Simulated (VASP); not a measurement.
Here is a VASP 6.6.1 calculation.

Contents of run.py:

```python
from ase.calculators.vasp import Vasp
from ase.dft.bandgap import bandgap
from ase.io import read

atoms = read('POSCAR')
atoms.set_initial_magnetic_moments([0.0, 0.0, 1.0, -0.5])
calc = Vasp(
    directory='calc',
    xc='revpbe',
    pp='PBE',
    setups='gw',
    prec='Accurate',
    encut=600,
    ediff=1e-07,
    ismear=0,
    sigma=0.01,
    lreal=False,
    lasph=True,
    nelm=120,
    algo='Normal',
    isif=2,
    lwave=False,
    lcharg=True,
    ispin=2,
    lorbit=11,
    lmaxmix=4,
    ldautype=2,
    ldauprint=1,
    ivdw=13,
    ldau_luj={'Ni': {'L': 2, 'U': 4, 'J': 0}},
    kpts=[8, 8, 5],
    gamma=True,
    nbands=36,
)
atoms.calc = calc

print('energy (eV):', atoms.get_potential_energy())
print('free energy (eV):', atoms.get_potential_energy(force_consistent=True))
efermi = calc.get_fermi_level()
print('Fermi level (eV):', efermi)
path = atoms.cell.bandpath(npoints=40, eps=1e-4)
print('path:', path.path)
calc.set(kpts=path.kpts, reciprocal=True, icharg=11, isym=0, lcharg=False)
calc.calculate(atoms)
print('gap on the path (eV):', bandgap(calc, efermi=efermi)[0])
print('direct gap on the path (eV):', bandgap(calc, efermi=efermi, direct=True)[0])
```

POSCAR

```
NiTe
1.0
    3.9570000000      0.0000000000      0.0000000000
   -1.9785000000      3.4268625228      0.0000000000
    0.0000000000      0.0000000000      5.3540000000
Te Ni
2 2
Direct
    0.6666666667      0.3333333333      0.7500000000
    0.3333333333      0.6666666667      0.2500000000
    0.0000000000      0.0000000000      0.5000000000
    0.0000000000      0.0000000000      0.0000000000
```

Potentials or basis: VASP PAW PBE potentials, release 64 (Te_GW, Ni_sv_GW).

Run with:

```sh
$ python run.py
```

(1) Predict the band gap along the path.

(2) Estimate the dispersion energy per atom.

(3) Estimate the net moment.

Results:

(1) none (metal or under the smearing width).

(2) -0.899 eV.

(3) 0.00 μB per cell.

Caveat: the log is that of the step along the path at fixed density, whose energy, stress, charges and moments have no meaning; spin-orbit coupling is left out, which moves the levels of the heavy elements; the U is typed as a test and isn't derived for this compound.

The revPBE+D4+U band structure behind this (4 atoms in its input) needed 9.7 min of wall time on one MPI rank of Intel Xeon Platinum 8259CL (Skylake/Cascade Lake). The host was shared with other jobs, which can slow a run.
